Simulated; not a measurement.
**CaF2 with a Ca vacancy: field gradients at two levels of theory**

Cell: a supercell of CaF2 (fluorite type, Fm-3m) built from a Materials Project structure (computed, not necessarily an observed phase), with the ions relaxed around the defect (PBE).

```cif
data_Ca7F16
_symmetry_space_group_name_H-M 'Fm-3m'
_symmetry_Int_Tables_number 225
_cell_length_a 11.0321
_cell_length_b 11.0321
_cell_length_c 11.0321
_cell_angle_alpha 90.000
_cell_angle_beta 90.000
_cell_angle_gamma 90.000
loop_
_atom_site_label
_atom_site_type_symbol
_atom_site_symmetry_multiplicity
_atom_site_Wyckoff_symbol
_atom_site_fract_x
_atom_site_fract_y
_atom_site_fract_z
Ca1 Ca 24 d 0.2500 0.2500 0.0000
Ca7 Ca 4 b 0.5000 0.5000 0.5000
F8 F 32 f 0.3790 0.3790 0.3790
F11 F 32 f 0.8628 0.6372 0.6372
```

One atom of each set is listed; the run and its k-mesh use a cell of 23 atoms with edges of 7.80, 7.80, 7.80 Å.

First run. The numbers come from a DFT calculation (PBE, plane waves and PAW, scalar-relativistic, 420 eV cutoff, Γ-centred 3×3×3 k-points, Fermi–Dirac smearing 0.01 eV, cell charge -2).

| site | V_zz (10²¹ V/m²) | η |
| --- | --- | --- |
| Ca1 | 1.84 | 0.50 |
| F8 | -0.70 | 0.00 |
| F11 | -2.37 | 0.00 |

Second run. The same atoms and settings, except that the functional is r2SCAN and the cutoff is 500 eV.

(1) What does the second run give?

## Answers

(1) 

```json
{"site": "Ca1", "V_zz": "1.90", "η": "0.46", "change of V_zz": "+0.06"}
{"site": "F8", "V_zz": "-0.79", "η": "0.00", "change of V_zz": "-0.09"}
{"site": "F11", "V_zz": "-2.10", "η": "0.00", "change of V_zz": "+0.27"}
```

The largest change of V_zz is on F11, from -2.37 to -2.10. In per cent, |V_zz| changes by +3 on Ca, -11 to +13 on F (all sites that start above 0.5). Sites without a gradient aren't listed.

The defect repeats with the cell of 23 atoms, so it feels its images: sites between two images don't show the values beside a lone defect, and zeros or small values of η there can come from the images' arrangement. A uniform background compensates the cell's charge.
For the second run: The cell keeps the host's lattice, where the r2SCAN pressure is -5 GPa (in a charged cell this depends on the convention for the mean potential).

Timing: of two timed runs behind this (inputs of 23 atoms), the shorter needed 39 s of wall time and the longer 44 s, on one thread of Intel Xeon Platinum 8175M (Skylake/Cascade Lake). Launch command: `dft run input.yaml --threads 1 --pin off --max-ram 2560MiB --backend cpu --events-out ev --progress --plain --runs-dir out`. The machines were shared with other jobs. The program was a development build.
